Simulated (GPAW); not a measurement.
P2W, 6 atoms in the cell. Symmetry: Cmc2_1, No. 36, orthorhombic system. Conventional cell: a = 3.165 Å, b = 11.160 Å, c = 4.973 Å, α = 90.00°, β = 90.00°, γ = 90.00°. Around W (site symmetry m) lie 7 P at 2.48 to 2.49 Å. Around P (site symmetry m) lie 1 P at 2.15 Å. P (site symmetry m) has 1 P at 2.15 Å as nearest neighbours. 

```yaml
Program: GPAW 26.7.0
Task: single point
Functional: LDA
Potentials_or_basis: the program's PAW data sets (release 1.2.1) made for this functional
Cutoff: 450 eV
Basis: pw
k_mesh: 6 × 6 × 4
Occupations: fermi-dirac, width 0.05 eV
Spin: no spin polarisation
Maxiter: 120
Convergence: default
```

Potentials or basis: the program's PAW data sets (release 1.2.1) made for this functional, pw.

The run is started by

```sh
$ OMP_NUM_THREADS=1 python run.py
```

Hardware: 1 thread of Intel(R) Xeon(R) 6975P-C (Granite Rapids), on a shared host.

Task: How long does it take, and how much memory?

Result: Wall time 58 s on 1 thread of Intel(R) Xeon(R) 6975P-C (Granite Rapids), with other jobs on the host, peak memory 0.25 GiB. Counts: scf iterations 11, plane waves 1921, bands 43, k points 47.
